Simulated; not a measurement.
A plane-wave DFT run (scalar-relativistic PAW potentials unless the input names others): input and command.

```yaml
crystal:
  lattice:
    - [3.383365411, 0.0, 0.0]
    - [0.0, 6.1389056568, 0.0]
    - [0.0, 0.0, 34.3851623745]
  atoms:
    - { symbol: Te, position: [0.5, 0.2023123784, 0.4389522668] }
    - { symbol: Te, position: [0.0, 0.7103949261, 0.4567921505] }
    - { symbol: W, position: [0.0, 0.103006369, 0.4970045968] }
    - { symbol: W, position: [0.5, 0.4597074057, 0.5029555638] }
    - { symbol: Te, position: [0.5, 0.8523209758, 0.5431724756] }
    - { symbol: Te, position: [0.0, 0.3603961322, 0.5610082043] }
  periodic: [true, true, false]
basis:
  ecutwfc: 420
  ecutrho_ratio: 4
kpoints:
  mp_grid: { grid: [10, 6, 1] }
hamiltonian:
  xc: pbe
  dispersion: d3bj
scf:
  occupations: { method: gaussian, width: 0.1 }
output:
  forces: true
  eigenvalues: true
  stress: true
relax:
  adjacent_minimum: "off"
  f_tol: 0.01
  max_steps: 40
```

```bash
dft run input.yaml --threads 4 --pin off --max-ram 10240MiB --backend cpu --events-out ev --progress --plain --runs-dir out
```

Abridged log:
```
Warning: the atoms were moved onto the symmetric positions of the space group found under crystal.symmetry.tolerance 1.0e-5 (fractional; ...
Warning: output.stress: scf.convergence.dr2_threshold = 1e-7 eV (the SCF's general default) is looser than the 6e-10 eV advised for a printed stress (1e-10 eV for each atom of the cell: 6). ...
Pseudopotentials: kind: paw
Pseudopotential: Te, paw, valence charge 16, recommended cutoff 420 eV (normal)
Pseudopotential: W, paw, valence charge 14, recommended cutoff 420 eV (normal)
Functional definition: PBE
Crystal: 6 atoms, lattice volume = 714.185 Å³
Basis set: ecut = 420 eV, 13993 PW (Γ), exchange–correlation on 48×90×480 points (8 copies of the dense FFT grid, shifted against one another)
Bands: 56, of which v1, the nominal top of the filled ones, is band 46 counted from 1 (45 counted from 0)
Symmetry: 4 space group operations
Space group: P21/m (ITA 11), of the structure as read, at distance tolerance 8.9e-5 Å
k-points: 24 of 60
Initial density: superposition of atomic densities (neutral atoms: chi_scale 0, normalization atom), corrected by the library's trained network
Initial wavefunctions: pseudopotential atomic-orbital guess
Functional: x = pbe(κ = 0.804, μ = 0.21951497), c = pbe(β = 0.06672455)
SCF iter   1: F=—  HF=-48692.216199 eV  |F-HF|=—  |Δ(HF+E_count)|=         —  Δρ=2.09e-3  dr2=3.33e-2  ethr=1.77e-3  ⟨swp⟩=14.8  Hψ=8522  notcnv=0
SCF iter   2: F=—  HF=-48692.253619 eV  |F-HF|=—  |Δ(HF+E_count)|=   3.74e-2  Δρ=2.41e-3  dr2=2.50e-1  ethr=3.62e-5  ⟨swp⟩=4.4  Hψ=3946  notcnv=0  defer=77
SCF iter   3: F=—  HF=-48692.225298 eV  |F-HF|=—  |Δ(HF+E_count)|=   2.83e-2  Δρ=7.85e-4  dr2=2.32e-2  ethr=3.62e-5  ⟨swp⟩=3.3  Hψ=3252  notcnv=0  defer=77
SCF iter   4: F=—  HF=-48692.222401 eV  |F-HF|=—  |Δ(HF+E_count)|=   2.90e-3  Δρ=1.33e-4  dr2=5.14e-4  ethr=2.53e-5  ⟨swp⟩=2.7  Hψ=1709  notcnv=0  defer=77
SCF iter   5: F=—  HF=-48692.222282 eV  |F-HF|=—  |Δ(HF+E_count)|=   1.19e-4  Δρ=3.24e-5  dr2=2.36e-5  ethr=5.59e-7  ⟨swp⟩=3.5  Hψ=2805  notcnv=0  defer=63
SCF iter   6: F=-48692.222279 eV  HF=-48692.222279 eV  |F-HF|=9.18e-9  |Δ(HF+E_count)|=   3.03e-6  Δρ=7.25e-6  dr2=1.05e-6  ethr=2.72e-9  ⟨swp⟩=20.9  Hψ=10280  notcnv=0
SCF iter   7: F=-48692.222279 eV  HF=-48692.222279 eV  |F-HF|=2.05e-7  |Δ(HF+E_count)|=   4.58e-7  Δρ=2.49e-6  dr2=6.25e-8  ethr=1.14e-9  ⟨swp⟩=7.0  Hψ=5753  notcnv=0
SCF iter   8: F=-48692.222279 eV  HF=-48692.222279 eV  |F-HF|=5.66e-8  |Δ(HF+E_count)|=   1.78e-7  Δρ=9.17e-7  dr2=8.77e-9  ethr=6.79e-11  ⟨swp⟩=6.3  Hψ=5599  notcnv=0
SCF 1 converged in 8 iterations: F = -48692.222279 eV  dr2 = 8.77e-9
relax step   1: F+E_penalty+E_count = -48692.22227944 eV  Δ(F+E_penalty+E_count) = +0.000e0 eV  max|allowed force component| = 4.312e-1 eV/Å  Δτ_max = 0.0000 Å  (8 SCF iters, dr2 threshold 2.50e-6 eV, accepted)
Initial density: handed on by an earlier stage of this run
Initial wavefunctions: those handed on with the density
   ...
SCF iter   5: F=—  HF=-48692.246027 eV  |F-HF|=—  |Δ(HF+E_count)|=   3.30e-6  Δρ=4.80e-6  dr2=7.95e-7  ethr=6.43e-9  ⟨swp⟩=4.1  Hψ=2639  notcnv=0  defer=68
SCF iter   6: F=-48692.246027 eV  HF=-48692.246027 eV  |F-HF|=4.31e-9  |Δ(HF+E_count)|=   7.27e-8  Δρ=1.17e-6  dr2=3.24e-8  ethr=1.09e-10  ⟨swp⟩=16.1  Hψ=8755  notcnv=0
SCF 4 converged in 6 iterations: F = -48692.246027 eV  dr2 = 3.24e-8
relax step   4: F+E_penalty+E_count = -48692.24602739 eV  Δ(F+E_penalty+E_count) = -9.688e-5 eV  max|allowed force component| = 3.071e-2 eV/Å  Δτ_max = 0.0083 Å  (6 SCF iters, accepted)
SCF iter   1: F=—  HF=-48692.246181 eV  |F-HF|=—  |Δ(HF+E_count)|=         —  Δρ=7.89e-5  dr2=5.61e-5  ethr=8.42e-7  ⟨swp⟩=2.2  Hψ=2250  notcnv=0  defer=42
SCF iter   2: F=—  HF=-48692.246200 eV  |F-HF|=—  |Δ(HF+E_count)|=   1.89e-5  Δρ=7.81e-5  dr2=1.49e-4  ethr=6.10e-8  ⟨swp⟩=3.7  Hψ=2989  notcnv=0  defer=42
SCF iter   3: F=—  HF=-48692.246187 eV  |F-HF|=—  |Δ(HF+E_count)|=   1.26e-5  Δρ=3.48e-5  dr2=5.10e-5  ethr=6.10e-8  ⟨swp⟩=3.5  Hψ=2545  notcnv=0  defer=42
SCF iter   4: F=—  HF=-48692.246182 eV  |F-HF|=—  |Δ(HF+E_count)|=   5.51e-6  Δρ=9.32e-6  dr2=1.52e-6  ethr=5.54e-8  ⟨swp⟩=2.8  Hψ=1743  notcnv=0  defer=42
SCF iter   5: F=—  HF=-48692.246181 eV  |F-HF|=—  |Δ(HF+E_count)|=   5.65e-7  Δρ=2.64e-6  dr2=2.21e-7  ethr=1.65e-9  ⟨swp⟩=4.0  Hψ=2454  notcnv=0  defer=42
SCF iter   6: F=-48692.246181 eV  HF=-48692.246181 eV  |F-HF|=3.74e-9  |Δ(HF+E_count)|=   1.87e-8  Δρ=6.01e-7  dr2=9.07e-9  ethr=1.09e-10  ⟨swp⟩=15.4  Hψ=7535  notcnv=0
SCF 5 converged in 6 iterations: F = -48692.246181 eV  dr2 = 9.07e-9
relax step   5: F+E_penalty+E_count = -48692.24618120 eV  Δ(F+E_penalty+E_count) = -1.538e-4 eV  max|allowed force component| = 1.487e-3 eV/Å  Δτ_max = 0.0038 Å  (6 SCF iters, accepted)
SCF converged after 6 iterations
Free energy (F): -48692.246181 eV
Harris-Foulkes:  -48692.246181 eV  (|F-HF|=3.74e-9)
Internal energy: -48692.240848 eV  (E = F + TS)
E sigma→0 (E₀):  -48692.243515 eV
Entropy (-TS):   -0.005333 eV (-0.889 meV/atom)
Fermi energy:    -4.194770 eV
  E_disp       = -2.389622  (pairwise vdW)
--- Forces (eV/Å), atoms counted from 1 ---
  atom   1  Te     0.00000000    -0.00117547    -0.00051219
  atom   2  Te     0.00000000    -0.00106673     0.00084625
  atom   3  W      0.00000000     0.00038944     0.00148725
  atom   4  W      0.00000000    -0.00038944    -0.00148725
  atom   5  Te     0.00000000     0.00106673    -0.00084625
  atom   6  Te     0.00000000     0.00117547     0.00051219
--- 2D stress c σ (N/m, compression-positive) ---
        2.545728       0.000000       0.000000
        0.000000       3.349337       0.000000
        0.000000       0.000000       0.000000
  P = ½ c Tr σ = 2.9475 N/m
  ° read free of the cell's end (the report's vacuum.weakly_bound_levels)
--- Relaxed structure (5 steps of the walk, 4 accepted, 0 SCFs on fresh bases) ---
  F+E_penalty+E_count = -48692.24618120 eV   max|allowed force component| = 1.487e-3 eV/Å
  cell:  # Å, volume = 714.1854 Å³
    - [3.383365411, 0.0, 0.0]
    - [0.0, 6.1389056568, 0.0]
    - [0.0, 0.0, 34.3851623745]
  atoms:
    - { symbol: Te, position: [0.49999999, 0.20304897, 0.43824449] }
    - { symbol: Te, position: [0.0, 0.71109912, 0.45572805] }
    - { symbol: W, position: [0.0, 0.10203450, 0.49708235] }
    - { symbol: W, position: [0.49999999, 0.46067822, 0.50287939] }
    - { symbol: Te, position: [0.49999999, 0.85161360, 0.54423370] }
    - { symbol: Te, position: [0.0, 0.35966375, 0.56171725] }
```

Apart from outputs and empty bands, the input differs from a reference run on usual settings in basis.ecutrho_ratio: not typed → 4. The reference, at the same start, ended its own course with largest force 0.002 eV/Å, no gap on the mesh. This run converged in 34 SCF iterations over all its steps (reference: 34) with an energy at zero smearing within 0.01 meV/atom of the reference's, largest force 0.002 eV/Å, no gap on the mesh.

It took 52 s on 4 threads of Intel(R) Xeon(R) 6975P-C (Granite Rapids) (shared host), peak memory 1.6 GiB.